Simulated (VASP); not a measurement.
ZnPt:

```
Pt Zn
1.0
     2.86400    0.00000    0.00000
     0.00000    2.86400    0.00000
     0.00000    0.00000    3.51000
Pt Zn
1 1
Direct
  0.00000 0.00000 0.00000
  0.50000 0.50000 0.50000
```

Base run:

- Program: VASP 6.6.1
- Functional: PBE
- Potentials or basis: VASP PAW PBE potentials, release 64 (Pt, Zn)
- Cutoff: 520 eV
- k mesh: 9 × 9 × 8
- Occupations: fermi-dirac, width 0.05 eV
- Spin: no spin polarisation

Its results: pressure 2.9 GPa.

The run is repeated on the same cell with these changes: functional from PBE to PW91. What comes out?

Pressure 4.0 GPa.

Caveats: the PAW data sets were made with another functional, which shifts forces and pressure a little (some runs).

Two timed runs behind this (inputs of 2 atoms) took 2.2 min of wall time each, on one MPI rank of AMD EPYC 7571. The hosts were shared with other jobs, which can slow a run.
